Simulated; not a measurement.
# Ionic part of the dielectric constant of CsH at 22 GPa, mode by mode

Level of theory: DFT PBEsol, scalar-relativistic, plane waves, PAW. Cutoff 420 eV, 8×8×8 k-points (Γ-centred), fixed occupations. No spin polarisation. Phonons by linear response, acoustic sum rule imposed.

It takes space group Pm-3m (No. 221, cubic). Conventional cell: a = 3.181 Å, b = 3.181 Å, c = 3.181 Å, α = 90.00°, β = 90.00°, γ = 90.00°. Cs (site symmetry m-3m) has 8 H at 2.75 Å as nearest neighbours. H (site symmetry m-3m) has 8 Cs at 2.75 Å as nearest neighbours.

Spin–orbit coupling is left out, which matters for heavy elements. Other phases may be more stable at this pressure. The run warned that the force constants aren't converged on this k mesh, so the frequencies and all that is formed from them are rough.

The primitive cell has V = 32.18 Å³ and ε∞,xx = 5.715. Each polar mode adds Δε = (4.92064×10⁷/V)·S/ν² along x, with S its oscillator strength in e²/amu, ν in cm⁻¹ and V in Å³.

Task: From these modes, find each Δε and ε0,xx.
```
ν (cm⁻¹) S_xx (e²/amu)
   798.5           1.44
```

Result:
| ν (cm⁻¹) | Δε |
| --- | --- |
| 798.5 | 3.45 |

The sum is 3.455, so ε0,xx = 9.17; the run's tensor has 9.17.

Task: Where do the longitudinal modes lie for a wave vector along x?

Result: At 1011 cm⁻¹. The Lyddane–Sachs–Teller product Π(ν_LO/ν_TO)² = 1.60 matches ε0/ε∞ = 1.60.

This CsCl-type form isn't the usual stable structure of the compound at low pressure.

Cost: the PBEsol phonon run behind this took 16 s of wall time on one thread (processor not recorded). The program was a development build.
